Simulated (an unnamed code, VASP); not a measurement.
## One calculation of GaAs2, two programs

File INCAR:

```
  ALGO = Normal
  EDIFF = 1E-7
  EDIFFG = -0.01
  ENCUT = 600
  GGA = PE
  IBRION = 2
  ISIF = 3
  ISMEAR = 0
  LASPH = T
  LCHARG = F
  LREAL = F
  LWAVE = F
  NELM = 100
  NSW = 80
  PREC = Accurate
  SIGMA = 0.1
```

File KPOINTS:

```
k-points
0
Gamma
  12 12 14
```

Contents of POSCAR:

```
GaAs2
1.0
    4.9051557014      0.0000000000      0.0000000000
   -2.4525778507      4.2479894469      0.0000000000
    0.0000000000      0.0000000000      2.8511162963
Ga As
1 2
Direct
    0.0000000000      0.0000000000      0.0000000000
    0.6666666667      0.3333333333      0.5000000000
    0.3333333333      0.6666666667      0.5000000000
```

Input for the unnamed code:

```yaml
crystal:
  lattice:
    - [4.9051557014, 0.0, 0.0]
    - [-2.4525778507, 4.2479894469, 0.0]
    - [0.0, 0.0, 2.8511162963]
  atoms:
    - { symbol: Ga, position: [0.0, 0.0, 0.0] }
    - { symbol: As, position: [0.6666666667, 0.3333333333, 0.5] }
    - { symbol: As, position: [0.3333333333, 0.6666666667, 0.5] }
basis:
  ecutwfc: 420
kpoints:
  mp_grid: { grid: [12, 12, 14] }
hamiltonian:
  xc: pbe
scf:
  occupations: { method: gaussian, width: 0.1 }
output:
  forces: true
  stress: true
  eigenvalues: true
relax:
  adjacent_minimum: "off"
  f_tol: 0.01
  max_steps: 60
  cell: { stress_tol: 0.1 }
```

Alike in both runs: task relaxation of cell and atoms; functional PBE; k mesh 12 × 12 × 14; occupations gaussian, width 0.1 eV; no spin polarisation.

|  | VASP | unnamed code |
| --- | --- | --- |
| version | VASP 6.6.1 | unnamed code |
| potentials or method | VASP PAW PBE potentials, release 64 (Ga_d, As) | scalar-relativistic, plane waves, PAW |
| plane-wave cutoff (eV) | 600 | 420 |
| valence electrons in the cell | 23 | 43 |

|  | VASP | unnamed code | unnamed code less VASP |
| --- | --- | --- | --- |
| gap on the k mesh at the Fermi level, each at its own relaxed structure (eV) | none | none | - |
| relaxed volume (Å³/atom) | 19.83 | 19.80 | -0.030 |
| relaxed cell length with the largest relative difference (Å) | 2.853 | 2.851 | -0.0016 |

A gap of «none» marks a metal or a gap that the smearing closes. The two sets of potentials don't hold the same shells in valence.
